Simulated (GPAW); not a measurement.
The system is HgTe.

```
Hg Te
1.0
     2.99252   -3.46693    0.00000
     2.99252    3.46693    0.00000
     0.00000    0.00000    5.79816
Hg Te
2 2
Cartesian
  2.9925 -1.0883 1.4495
  2.9925 1.0883 4.3486
  2.9925 1.9748 1.4495
  2.9925 -1.9748 4.3486
```

Measurements of this composition are mostly on another form, of space group No. 216.

```yaml
Program: GPAW 26.7.0
Task: relaxation of cell and atoms
Functional: PBEsol
Dispersion: D3(BJ)
Potentials_or_basis: PAW data sets generated in the run's folder for this functional
Cutoff: 600 eV
Basis: pw
k_mesh: 4 × 4 × 3
Occupations: fermi-dirac, width 0.05 eV
Spin: no spin polarisation
```

At the start: pressure -5.2 GPa; volume 30.08 Å³/atom.

**Question.** How do energy, volume and symmetry change on relaxing?

**Answer.** Over 24 steps the energy falls by 92.8 meV/atom and the volume is 25.63 Å³/atom (-14.8 %); space group Cmcm (No. 63, to 0.05 Å).

The path:
| step | energy change (eV) | largest force (eV/Å) | pressure (GPa) | volume (Å³) |
| --- | --- | --- | --- | --- |
| 1 | 0.0000 | 0.0034 | -5.15 | 120.31 |
| 2 | -0.0385 | 0.0342 | -4.79 | 119.07 |
| 3 | -0.2155 | 0.4536 | 1.26 | 105.69 |
| 4 | -0.2282 | 0.3579 | -0.19 | 107.98 |
| 5 | -0.2334 | 0.3461 | -0.26 | 107.95 |
| 6 | -0.3409 | 0.1044 | -0.44 | 104.39 |
| 7 | -0.3415 | 0.1888 | 0.50 | 101.70 |
| 8 | -0.3542 | 0.0418 | -0.10 | 103.22 |
| 9 | -0.3552 | 0.0493 | -0.03 | 103.01 |
| 10 | -0.3566 | 0.0580 | 0.07 | 102.76 |
| 11 | -0.3581 | 0.0635 | 0.14 | 102.59 |
| 12 | -0.3595 | 0.0619 | 0.15 | 102.59 |
| 13 | -0.3599 | 0.0551 | 0.08 | 102.75 |
| 14 | -0.3601 | 0.0499 | 0.01 | 102.90 |
| 15 | -0.3604 | 0.0449 | -0.06 | 103.05 |
| 16 | -0.3612 | 0.0503 | -0.16 | 103.25 |
| 17 | -0.3630 | 0.0533 | -0.26 | 103.42 |
| 18 | -0.3656 | 0.0379 | -0.29 | 103.37 |
| 19 | -0.3676 | 0.0281 | -0.19 | 103.04 |
| 20 | -0.3702 | 0.0339 | 0.02 | 102.47 |
| 21 | -0.3705 | 0.0375 | 0.03 | 102.42 |
| 22 | -0.3707 | 0.0355 | 0.00 | 102.46 |
| 23 | -0.3710 | 0.0222 | -0.10 | 102.54 |
| 24 | -0.3711 | 0.0090 | -0.11 | 102.50 |

Final structure:
```cif
data_structure
_symmetry_space_group_name_H-M 'P 1'
_symmetry_Int_Tables_number 1
_cell_length_a 4.3680
_cell_length_b 4.3680
_cell_length_c 5.4071
_cell_angle_alpha 90.000
_cell_angle_beta 90.000
_cell_angle_gamma 96.505
_cell_volume 102.50
loop_
_atom_site_label
_atom_site_type_symbol
_atom_site_fract_x
_atom_site_fract_y
_atom_site_fract_z
_atom_site_occupancy
Hg1 Hg 0.64380 0.35620 0.25000 1
Hg2 Hg 0.35620 0.64380 0.75000 1
Te1 Te 0.16936 0.83064 0.25000 1
Te2 Te 0.83064 0.16936 0.75000 1
```

Caveat: the k mesh is coarse (spacing up to 0.36 Å⁻¹), so the values aren't converged; the real-space grid changes only in steps as the cell moves.

The PBEsol+D3(BJ) cell relaxation behind this (4 atoms in its input) needed 10 min (wall time) on one thread of Arm Neoverse V2. The host was shared with other jobs.
